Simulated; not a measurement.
## KScO2: the gap against volume

KScO2, R-3m, a = 3.213 Å, c = 18.314 Å. The structure is a Materials Project entry; whether it is the stable form wasn't checked. The program: r2SCAN, PAW, 500 eV, Γ-centred 9×9×9 mesh on 4 atoms, Gaussian smearing 0.02 eV; no spin polarisation. Shape and atoms are relaxed at each volume; x = ln(V/V0) with V0 = 13.646 Å³/atom. The gap is read at the mesh points alone.

```
      x gap y (eV)
-0.0619       4.255
-0.0305       4.246
 0.0000       4.230
 0.0296       4.211
 0.0583           ?
```

Problem. Fit a straight line to the other rows, give the volume deformation potential of the gap and its pressure coefficient, and predict the missing gap. B0 = 108.4 GPa.

Solution. Means x = -0.01570, y = 4.2355; Σ(Δx)² = 0.004652, ΣΔxΔy = -0.002252; the slope is their ratio. y = 4.2279 − 0.48419 x. The slope is the deformation potential a = dE_g/d ln V = -0.48 eV, and dE_g/dP = −a/B0 = 4.47 meV/GPa. With a term in x² added, the coefficient of x becomes -0.5794, 20 % more, which shows how far this figure hangs on the form. At x = 0.0583 the fit asked for gives 4.200 eV. The run gave 4.187 eV, so the fit is 0.013 eV too high, 19 % of the span of the series, against an rms of 0.003 eV on the fitted rows. The row lies outside the fitted range. With a term in x² added, a fit to the same known rows predicts 4.187 eV, so most of the miss is curvature that the known rows already hold.

An odd mesh misses points on the zone edge, so a gap read on it can be too wide. Semilocal functionals give gaps under the measured ones; changes of the gap mostly carry over better.

Cost: 5 runs of about 5.5 core-minutes in all, on Arm Neoverse V1 (shared hosts).